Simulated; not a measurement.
YbZn: levels along high-symmetry lines

```yaml
crystal:
  lattice:
    - [3.62900, 0.00000, 0.00000]
    - [0.00000, 3.62900, 0.00000]
    - [0.00000, 0.00000, 3.62900]
  atoms:
    - { symbol: Yb, position: [0.00000, 0.00000, 0.00000] }
    - { symbol: Zn, position: [0.50000, 0.50000, 0.50000] }
```

Atoms are numbered in the order listed.

The cell is COD entry 1523386, as deposited and not checked against the literature; nothing was relaxed.

Where the f shell is localised, expect the real compound to differ from this run without U.

Spin–orbit coupling is left out, though it moves levels of the heavy atoms by tenths of an eV or more.

Computed with DFT, PBE, all-electron LAPW, scalar-relativistic.

Settings: a Γ-centred 11×11×11 k mesh, Fermi–Dirac smearing of 0.05 eV, basis error target 1 meV/atom, no spin polarisation.

Points in fractions of the reciprocal vectors of this cell: Γ (0, 0, 0), X (0, 0.5, 0), M (0.5, 0.5, 0), R (0.5, 0.5, 0.5). The path joins them by straight lines in the order Γ–X–M–Γ–R–X–R–M; legs that retrace an earlier one aren't tabulated. Energies are in eV from the Fermi level.

(1) Metal or insulator at this level of theory?

(2) Tabulate bands 24 to 30, counted from the lowest band of the run, along the path.

## Answers

(1) No gap opens: metallic or semimetallic.

(2) 
```
k (1/Å)  point  band 24  band 25  band 26  band 27  band 28  band 29  band 30
   0.00      Γ    -0.38    -0.38    -0.35     1.10     1.10     4.78     4.78
   0.12           -0.38    -0.38    -0.35     1.02     1.12     4.48     4.48
   0.25           -0.37    -0.37    -0.35     0.70     1.20     3.96     3.96
   0.37           -0.36    -0.36    -0.35     0.08     1.31     3.46     3.46
   0.49           -0.35    -0.34    -0.34    -0.32     1.45     3.03     3.03
   0.62           -0.36    -0.35    -0.32    -0.32     1.58     2.70     2.70
   0.74           -0.36    -0.35    -0.31    -0.31     1.68     2.50     2.50
   0.87      X    -0.36    -0.35    -0.30    -0.30     1.72     2.43     2.43
   0.99           -0.36    -0.36    -0.31    -0.30     1.76     2.27     2.49
   1.11           -0.36    -0.35    -0.31    -0.30     1.86     1.89     2.66
   1.24           -0.38    -0.34    -0.32    -0.30     1.35     2.00     2.93
   1.36           -0.39    -0.33    -0.32    -0.30     0.85     1.96     3.28
   1.48           -0.38    -0.32    -0.30    -0.30     0.44     1.63     3.67
   1.61           -0.38    -0.32    -0.30    -0.20     0.20     1.07     4.01
   1.73      M    -0.38    -0.31    -0.30     0.12     0.12     0.57     4.15
   1.91           -0.38    -0.32    -0.30    -0.24     0.14     1.36     3.95
   2.08           -0.37    -0.33    -0.31    -0.28     0.20     2.13     3.58
   2.26           -0.37    -0.34    -0.32    -0.18     0.33     2.46     3.37
   2.43           -0.36    -0.36    -0.34     0.28     0.55     2.51     3.41
   2.61           -0.37    -0.37    -0.35     0.80     0.90     2.83     3.73
   2.78           -0.38    -0.38    -0.35     1.01     1.09     3.86     4.30
   2.96      Γ    -0.38    -0.38    -0.35     1.10     1.10     4.78     4.78
   3.17           -0.38    -0.38    -0.35     1.04     1.04     3.46     4.54
   3.38           -0.37    -0.37    -0.35     0.90     0.90     2.05     3.97
   3.60           -0.36    -0.36    -0.36     0.64     0.64     1.28     3.48
   3.81           -0.37    -0.37    -0.34     0.21     0.21     1.25     3.48
   4.03           -0.37    -0.37    -0.33    -0.18    -0.18     1.72     3.90
   4.24           -0.37    -0.37    -0.33    -0.30    -0.30     1.02     4.18
   4.46      R    -0.37    -0.37    -0.32    -0.32    -0.32     0.32     5.14
   4.63           -0.37    -0.37    -0.32    -0.31    -0.31     0.82     4.34
   4.80           -0.38    -0.37    -0.33    -0.27    -0.24     1.97     3.30
   4.98           -0.38    -0.36    -0.33    -0.28     0.07     2.99     3.03
   5.15           -0.37    -0.36    -0.33    -0.30     0.70     2.60     3.09
   5.33           -0.37    -0.36    -0.32    -0.31     1.46     2.12     2.79
   5.50           -0.36    -0.36    -0.31    -0.30     1.82     2.13     2.53
   5.68      X    -0.36    -0.35    -0.30    -0.30     1.72     2.43     2.43
   6.90      R    -0.37    -0.37    -0.32    -0.32    -0.32     0.32     5.14
   7.03           -0.37    -0.37    -0.32    -0.32    -0.32     0.58     4.55
   7.15           -0.38    -0.37    -0.32    -0.29    -0.29     1.30     3.52
   7.27           -0.38    -0.36    -0.32    -0.25    -0.25     2.29     2.53
   7.40           -0.38    -0.35    -0.32    -0.16    -0.16     1.71     3.43
   7.52           -0.38    -0.33    -0.32    -0.04    -0.04     1.09     4.34
   7.65           -0.38    -0.31    -0.31     0.08     0.08     0.71     4.20
   7.77      M    -0.38    -0.31    -0.30     0.12     0.12     0.57     4.15
```

Run time: the run behind this (2 atoms in its input) needed 54 s on one thread of Arm Neoverse V1. Command: `dft run input.yaml --threads 1 --pin off --max-ram 3072MiB --backend cpu --events-out ev --progress --plain --runs-dir out`. The host was shared, so the time is rough. The program was a development build.
